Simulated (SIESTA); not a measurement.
Input of a SIESTA 5.4.2 run:

The input run.py:

```python
from ase.io import read
from ase.calculators.siesta import Siesta
from ase.units import Ry, GPa
from ase.optimize import LBFGS
from ase.filters import FrechetCellFilter

atoms = read("POSCAR")

fdf = {
    'SCFMustConverge': False,
    'OccupationFunction': 'FD',
    'ElectronicTemperature': '0.05 eV',
    'MaxSCFIterations': '120',
    'SCF.Mixer.Method': 'Pulay',
    'SCF.Mixer.Weight': '0.25',
    'SCF.Mixer.History': '8',
    'SCF.DM.Tolerance': '5.0e-05',
    'SCF.H.Tolerance': '1.0e-03 eV',
    'WriteForces': 'true',
    'Charge.Mulliken': 'end',
    'PAO.Basis': ['Ba.1 5', 'n=5 0 2', '  4.404 0.000', 'n=6 0 2', '  9.500 0.000', 'n=5 1 2', '  5.264 0.000', 'n=6 1 1', '  9.500', 'n=5 2 1', '  7.000'],
}
calc = Siesta(
    label="BaC2",
    command="siesta < PREFIX.fdf > PREFIX.out",
    pseudo_path="pseudos",
    pseudo_qualifier="",
    xc=('VDW', 'VV'),
    basis_set="DZP",
    mesh_cutoff=500 * Ry,
    energy_shift=0.003 * Ry,
    kpts=[7, 7, 7],
    spin="non-polarized",
    fdf_arguments=fdf,
)
atoms.calc = calc

opt = LBFGS(FrechetCellFilter(atoms), trajectory="relax.traj")
converged = opt.run(fmax=0.01, steps=40)
print("converged:", converged)
print("cell (A):", atoms.cell.cellpar().round(5))
print("scaled positions:")
print(atoms.get_scaled_positions().round(6))
print(f"energy = {atoms.get_potential_energy():.6f} eV")
free = atoms.get_potential_energy(force_consistent=True)
print(f"free energy = {free:.6f} eV")
print("forces (eV/A):")
print(atoms.get_forces(apply_constraint=False).round(6))
print("stress (GPa, Voigt order, tension positive):", (atoms.get_stress() / GPa).round(4))
```

POSCAR

```
BaC2
1.0
    2.6188173636      1.5119749098      2.4859528344
   -2.6188173636      1.5119749098      2.4859528344
    0.0000000000     -3.0239498197      2.4859528344
Ba C
1 2
Direct
    0.0000000000      0.0000000000      0.0000000000
    0.4150630000      0.4150630000      0.4150630000
    0.5849370000      0.5849370000      0.5849370000
```

Potentials or basis: PseudoDojo 0.4 standard (PBE files), DZP (energy shift 0.003 Ry; two zetas on semicore shells; d shell added on Ba).

Command:

```sh
$ python run.py
```

Task: Estimate the relaxed volume.

Result: 19.80 Å³/atom.

Task: Estimate the band gap on the k mesh.

Result: 1.38 eV, indirect (least direct gap 1.96 eV).

Task: Predict the space group after relaxing (to 0.05 Å).

Result: R-3m (No. 166).

Task: Estimate the relaxed cell.

Result: a = 3.924 Å, b = 3.924 Å, c = 3.924 Å, α = 83.79°, β = 83.79°, γ = 83.79°.

Final structure:
```yaml
crystal:
  lattice:
    - [2.61996, 1.51263, 2.49849]
    - [-2.61996, 1.51263, 2.49849]
    - [0.00000, -3.02527, 2.49849]
  atoms:
    - { symbol: Ba, position: [0.00000, 0.00000, 0.00000] }
    - { symbol: C, position: [0.41306, 0.41306, 0.41306] }
    - { symbol: C, position: [0.58694, 0.58694, 0.58694] }
```

Caveat: this set's barium file shifts pressures by up to 1 GPa against other sets; the non-local part is tabulated coarsely and may be off by about a percent; the potentials were made for another functional, which shifts forces and pressure; spin-orbit coupling is left out, which moves the levels of the heavy elements; an odd mesh through Γ misses points on the zone boundary, where band edges often lie; the basis of atomic orbitals isn't converged, which shifts pressures, moduli and gaps.

The SIESTA run behind this (3 atoms in its input, 3 SCF iterations) took 5.4 min of wall time on one thread of Arm Neoverse V1. The host was shared with other jobs.
